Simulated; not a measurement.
# CdF2: the effect of functional

The system is CdF2.

```xyz
3
Lattice="0.0000 2.6759 2.6759 2.6759 0.0000 2.6759 2.6759 2.6759 0.0000" Properties=species:S:1:pos:R:3 pbc="T T T"
Cd    0.0000    0.0000    0.0000
F     4.0139    4.0139    4.0139
F     1.3380    1.3380    1.3380
```

The cell isn't the ideal one: volume scaled by 0.98.

Alike in all runs:

* Program: an electronic-structure code
* Task: single point
* Potentials or basis: all-electron LAPW, scalar-relativistic
* Cutoff: 297 eV (chosen from the basis error)
* Basis error allowed: 0.002 eV/atom
* k mesh: 9 × 9 × 9
* Occupations: fermi-dirac, width 0.05 eV
* Spin: no spin polarisation

**Question.** One run gave: gap on the mesh 2.90 eV; pressure -3.6 GPa. Which functional did it use?
A. LDA
B. r2SCAN
C. PBEsol

**Answer.** A.

```tsv
functional	gap on the mesh (eV)	pressure (GPa)
LDA	2.90	-3.6
PBEsol	3.03	2.0
r2SCAN	3.90	2.4
```

Caveats: an odd mesh through Γ misses points on the zone boundary, where band edges often lie.

Wall-clock times with 3 atoms in the input: LDA single point, 6.6 s; PBEsol single point, 6.7 s; r2SCAN single point, 8.2 s. They ran on 2 threads of Arm Neoverse V1. This isn't a like-for-like benchmark. The hosts were shared, so the times are rough. The program was a development build.
